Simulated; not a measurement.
The system is FeSb.

```
Sb Fe
1.0
     4.06000    0.00000    0.00000
    -2.03000    3.51606    0.00000
     0.00000    0.00000    5.13000
Sb Fe
2 2
Direct
  0.66667 0.33333 0.75000
  0.33333 0.66667 0.25000
  0.00000 0.00000 0.50000
  0.00000 0.00000 0.00000
```

Alike in all runs: program unnamed; functional PBEsol; potentials or basis built-in PAW; cutoff 420 eV (not typed: the program's choice for these potentials); k mesh 8 × 8 × 5; occupations fermi-dirac, width 0.05 eV.

Starts and where they ended:

| start | free energy over the lowest (meV/atom) | net moment (μB) | site or absolute moments (μB) | gap |
| --- | --- | --- | --- | --- |
| collinear spin, ferromagnetic start of up to 4.5 μB | 0.0 | 3.02 | Sb -0.06; Fe +1.62 | none (metal or under the smearing width) |
| collinear spin, random start of up to 2.15 μB | 0.0 | 3.02 | Sb -0.06; Fe +1.62 | none (metal or under the smearing width) |
| collinear spin, antiferromagnetic start of up to 3 μB | 0.0 | 3.02 | Sb -0.06; Fe +1.62 | none (metal or under the smearing width) |
| no spin polarisation | 81.5 | - | - | none (metal or under the smearing width) |
| collinear spin, ferromagnetic start of up to 3 μB | 0.0 | 3.02 | Sb -0.06; Fe +1.62 | none (metal or under the smearing width) |
| collinear spin, ferrimagnetic start of up to 3 μB | 0.0 | 3.02 | Sb -0.06; Fe +1.62 | none (metal or under the smearing width) |

Allowing spin polarisation gains 82 meV/atom. A still lower state may exist.

Caveats: the starting moments weren't kept (some runs).

Timing: 6 timed runs behind this (PBEsol single point; inputs of 4 atoms) needed 3.8 to 27 s of wall time each (median 20 s), on 2 threads of Arm Neoverse N1. Launch command: `dft run input.yaml --threads 2 --pin off --max-ram 5632MiB --backend cpu --events-out ev --progress --plain --runs-dir out`. The hosts were shared, so the times are rough. The program was a development build.
